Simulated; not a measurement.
Wanted: the native input for a run.

```yaml
Task: band structure
Functional: PBE
Potentials_or_basis: built-in PAW
Cutoff: "420 eV (not typed: the program's choice for these potentials)"
k_mesh: 3 × 7 × 6
Occupations: fermi-dirac, width 0.05 eV
Spin: no spin polarisation
Path: "[[\"G\", \"X\", \"S\", \"Y\", \"G\", \"Z\", \"U\", \"R\", \"T\", \"Z\"], [\"Y\", \"T\"], [\"U\", \"X\"], [\"S\", \"R\"]]"
Points_for_each_segment_of_the_path: 10
```

Crystal: SnS.

```
Sn S
1.0
    11.20000    0.00000    0.00000
     0.00000    3.98700    0.00000
     0.00000    0.00000    4.33400
Sn S
4 4
Direct
  0.88060 0.75000 0.88020
  0.61940 0.25000 0.38020
  0.38060 0.75000 0.61980
  0.11940 0.25000 0.11980
  0.14920 0.75000 0.52070
  0.35080 0.25000 0.02070
  0.64920 0.75000 0.97930
  0.85080 0.25000 0.47930
```

One way to write it, as run:

input.yaml

```yaml
crystal:
  lattice:
    - [11.2, 0.0, 0.0]
    - [0.0, 3.987, 0.0]
    - [0.0, 0.0, 4.334]
  atoms:
    - { symbol: Sn, position: [0.8806, 0.75, 0.8802] }
    - { symbol: Sn, position: [0.6194, 0.25, 0.3802] }
    - { symbol: Sn, position: [0.3806, 0.75, 0.6198] }
    - { symbol: Sn, position: [0.1194, 0.25, 0.1198] }
    - { symbol: S, position: [0.1492, 0.75, 0.5207] }
    - { symbol: S, position: [0.3508, 0.25, 0.0207] }
    - { symbol: S, position: [0.6492, 0.75, 0.9793] }
    - { symbol: S, position: [0.8508, 0.25, 0.4793] }
hamiltonian:
  xc: pbe
  pseudopotentials: { kind: paw }
kpoints:
  mp_grid: { grid: [3, 7, 6] }
  band_path:
    path:
      - [[0.0, 0.0, 0.0], [0.0, 0.5, 0.0], [0.0, 0.5, 0.5], [0.0, 0.0, 0.5], [0.0, 0.0, 0.0], [0.5, 0.0, 0.0], [0.5, 0.5, 0.0], [0.5, 0.5, 0.5], [0.5, 0.0, 0.5], [0.5, 0.0, 0.0]]
      - [[0.0, 0.0, 0.5], [0.5, 0.0, 0.5]]
      - [[0.5, 0.5, 0.0], [0.0, 0.5, 0.0]]
      - [[0.0, 0.5, 0.5], [0.5, 0.5, 0.5]]
    npoints: 10
scf:
  occupations: { method: fermi_dirac, width: 0.05 }
  n_extra_bands: 20
output:
  forces: true
  stress: true
  eigenvalues: true
  fatbands: false
```

Potentials or basis: built-in PAW.

The run is started by

```sh
$ dft run input.yaml --threads 4 --pin off --max-ram 11264MiB --backend cpu --events-out ev --progress --plain --runs-dir out
```

Results of the run:

```yaml
Pressure: 2.3 GPa
Largest_force: 0.129 eV/Å
Band_gap_on_the_k_mesh: 0.95 eV, indirect (least direct gap 1.02 eV)
Band_gap_along_the_path: 0.80 eV, indirect (least direct gap 0.93 eV)
```

Caveat: the k mesh misses the band edges, so the gap on the mesh is wider than the one along the path; spin-orbit coupling is left out, which moves the levels of the heavy elements.

Wall time 18 s on 4 threads of Intel(R) Xeon(R) Processor @ 2.70GHz (shared host), peak memory 0.99 GiB.
